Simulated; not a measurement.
⁶⁵Cu nuclear quadrupole resonance in CuSe2

Cell: a Materials Project structure (computed, not necessarily an observed phase), taken as it stands.

Space group Pa-3 (No. 205); a = 6.1343 Å.

```csv
site,Wyckoff,site symmetry,x,y,z
Cu,4a,.-3.,0.0000,0.0000,0.0000
Se,8c,.3.,0.3903,0.3903,0.3903
```

One atom of each set is listed.

The numbers come from a DFT calculation (r2SCAN, plane waves and PAW, scalar-relativistic, 500 eV cutoff, Γ-centred 6×6×6 k-points, Fermi–Dirac smearing 0.05 eV).

⁶⁵Cu: I = 3/2, Q = -204.0 mb (year-2017 value). Static lattice, zero field.

(1) Predict the zero-field ⁶⁵Cu lines of each site.

(2) And for ⁶³Cu (I = 3/2, Q = -220.0 mb) on Cu?

Results:

(1) For I = 3/2 there is one line, ν = (|C_Q|/2)(1 + η²/3)^½.

```csv
site,atoms,V_zz (10²¹ V/m²),C_Q (MHz),η,line frequencies (MHz)
Cu,4,0.57,-2.80,0.00,1.40
```

(2) C_Q scales with Q to -3.02 MHz, with lines at 1.51 MHz.

An axis of threefold or higher order runs through Cu, so V_zz lies along it and η is zero.

With no gap above 0.1 eV, as in a metal, the gradients converge slowly in k; expect changes of a tenth or more on a denser mesh.

The run behind this (12 atoms in its input) took 1.7 min of wall time on one thread of Arm Neoverse V2. Launch command: `dft run input.yaml --threads 1 --pin off --max-ram 2560MiB --backend cpu --events-out ev --progress --plain --runs-dir out`. The host was shared, and the program was a development build.
